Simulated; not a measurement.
Notes on CaZn2P2

```xyz
5
Lattice="4.0630 0.0000 0.0000 -2.0315 3.5187 0.0000 0.0000 0.0000 6.8783" Properties=species:S:1:pos:R:3 pbc="T T T"
Zn   -0.0002    2.3459    4.3457
Zn    2.0317    1.1728    2.5326
P    -0.0002    2.3459    1.7925
P     2.0317    1.1728    5.0858
Ca    0.0000    0.0000    0.0000
```

Level: r2SCAN, no spin polarisation; 500 eV; 7×7×4 Γ-centred mesh; fermi-dirac occupations (width 0.0265 eV); the program, fixed geometry.

Problem. How is the charge shared?

Solution. Bader charges in e: Ca +1.46, Zn +0.64, P -1.37. In the mean Ca gives up most and P takes most.

Problem. Metal or insulator? Give the gap.

Solution. The gap is 1.19 eV, indirect (the least direct gap found is 1.35 eV).

Problem. Is the cell too large or too small?

Solution. The pressure is -2.7 GPa (compression positive), so with the atoms held at these fractions the cell would first shrink.

Problem. What is the formation energy?

Solution. -0.84 eV an atom against the elements' usual phases (free molecules for gases, crystals otherwise, with no correction for O₂ or N₂), so it is bound against them; other compounds may still compete. Relaxing would lower it.

Origin: a database entry at a rescaled volume.

The run behind this (5 atoms in its input) needed 97 s of wall time on one thread (processor not recorded). The program was a development build.
